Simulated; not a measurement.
# Ti3InC: the cost of one run

Computed with an electronic-structure code (DFT PBEsol, scalar-relativistic, plane waves, PAW, unless a step's input says otherwise).

7 further runs of the same task are left out: 1 that didn't finish, 6 set aside as unsound or not needed.

## (1) The system as given

The structure is cubic, space group Pm-3m (No. 221). Conventional cell: a = 4.199 Å, b = 4.199 Å, c = 4.199 Å, α = 90.00°, β = 90.00°, γ = 90.00°. Ti (site symmetry 4/mmm) is surrounded by 2 C at 2.10 Å. Around In (site symmetry m-3m) lie 12 Ti at 2.97 Å. C (site symmetry m-3m) has 6 Ti at 2.10 Å as nearest neighbours.

As a file:

```xyz
5
Lattice="4.1989 0.0000 0.0000 0.0000 4.1989 0.0000 0.0000 0.0000 4.1989" Properties=species:S:1:pos:R:3 pbc="T T T"
Ti    2.0995    2.0995    0.0000
Ti    2.0995    0.0000    2.0995
Ti    0.0000    2.0995    2.0995
In    0.0000    0.0000    0.0000
C     2.0995    2.0995    2.0995
```

It goes back to an entry of the Materials Project, which need not be the stable form.

This cell was relaxed beforehand with the same method: volume 14.81 Å³/atom, gap on the mesh none (metal).

## (2) Plan of the line

The energy is mapped over two normal modes frozen in (zone-centre modes of the cell shown).

- amplitude of mode 4 (169 cm⁻¹), largest displacement: 11 values from −0.147 to 0.147 Å
- amplitude of mode 10 (269 cm⁻¹), largest displacement: 11 values from −0.122 to 0.122 Å

Nothing else is relaxed (the cell and all other modes fixed). Energies count from the relaxed high-symmetry cell. Points are written as (first, second).

The modes come from a phonon run on the reference cell, made beforehand.

Displacement patterns for an amplitude of 1 (Å):

| atom | x1 | y1 | z1 | x2 | y2 | z2 |
| --- | --- | --- | --- | --- | --- | --- |
| Ti1 | 0.444 | 0.000 | 0.000 | 1.000 | 0.000 | 0.000 |
| Ti2 | 0.444 | 0.000 | 0.000 | -1.000 | 0.000 | 0.000 |
| Ti3 | 1.000 | 0.000 | 0.000 | 0.000 | 0.000 | 0.000 |
| In4 | -0.882 | 0.000 | 0.000 | 0.000 | 0.000 | 0.000 |
| C5 | 0.902 | 0.000 | 0.000 | 0.000 | 0.000 | 0.000 |

## (3) Point (−0.147 Å, −0.122 Å)

File input.yaml:

```yaml
crystal:
  lattice:
    - [4.1989175533, 0.0, 0.0]
    - [0.0, 4.1989175533, 0.0]
    - [0.0, 0.0, 4.1989175533]
  atoms:
    - { symbol: Ti, position: [0.4553924054, 0.5, 0.0] }
    - { symbol: Ti, position: [0.5135026199, 0.0, 0.5] }
    - { symbol: Ti, position: [-0.0350090227, 0.5, 0.5] }
    - { symbol: In, position: [0.0308669258, 0.0, 0.0] }
    - { symbol: C, position: [0.4684122907, 0.5, 0.5] }
basis:
  ecutwfc: 520.0
kpoints:
  mp_grid: { grid: [10, 10, 10] }
hamiltonian:
  xc: pbesol
scf:
  occupations: { method: gaussian, width: 0.15 }
output:
  forces: true
  stress: true
  eigenvalues: true
```

On the command line:

```sh
$ dft run input.yaml --threads 4 --pin off --max-ram 8192MiB --backend cpu --events-out ev --progress --plain --runs-dir out
```

Q: Estimate wall time and peak memory on 4 threads of Intel Xeon at 2.70GHz, shared host.

About 18 s, with a peak of 0.81 GiB.
